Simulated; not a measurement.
Method: DFT PBE, scalar-relativistic, plane waves, PAW. Settings: cutoff 420 eV, Γ-centred meshes spaced at most about 0.3 Å⁻¹, and about 0.25 Å⁻¹ or finer for metals (2π included), Gaussian smearing. No spin polarisation.

All energies are static (0 K, no zero-point motion).

Two forms of HfTe3 were relaxed alike.

A.

```
CELL_PARAMETERS angstrom
4.91761 0.00000 0.00000
0.00000 4.91761 0.00000
0.00000 0.00000 7.83764
ATOMIC_POSITIONS crystal
Hf 0.00000 0.00000 0.65591
Te 0.50000 0.00000 0.83992
Te 0.00000 0.50000 0.83992
Te 0.00000 0.00000 0.32087
```

B.

```
CELL_PARAMETERS angstrom
5.15266 0.00000 0.00000
-2.57633 4.46233 0.00000
0.00000 0.00000 9.48032
ATOMIC_POSITIONS crystal
Hf 0.33333 0.66667 0.25000
Hf 0.66667 0.33333 0.75000
Te 0.00000 0.00000 0.25000
Te 0.00000 0.00000 0.75000
Te 0.33333 0.66667 0.58270
Te 0.66667 0.33333 0.08270
Te 0.33333 0.66667 0.91730
Te 0.66667 0.33333 0.41730
```

Question: Which form is favoured at zero pressure, and by what margin per atom?

Answer: B is lower, by 98 meV/atom. A has space group P4mm (No. 99), 47.4 Å³/atom and no gap on its mesh; B has the anti-Na3As type, space group P6_3/mmc (No. 194), 27.2 Å³/atom and no gap. Counting Te atoms around Hf (those within 1.25 times the shortest such distance or 1.15 times the sum of covalent radii, 1.27 where that leaves under three), A has Hf 5 and B has Hf 11. Both come from invented guesses. The lowest form computed isn't among them: it has space group P2_1/m (No. 11), 30.8 Å³/atom, is reached from a Materials Project cell and lies 0.38 eV/atom below the best shown.

Weakly bound directions are ill-defined at this level, which has no dispersion term (P4mm), and this can change margins and order among such cells. Spin–orbit coupling, which can matter for Hf and Te, is left out. Cells relaxed within their symmetry can be saddle points. Some structure types and database cells were kept out of the candidates from the start, so a known form may be missing.
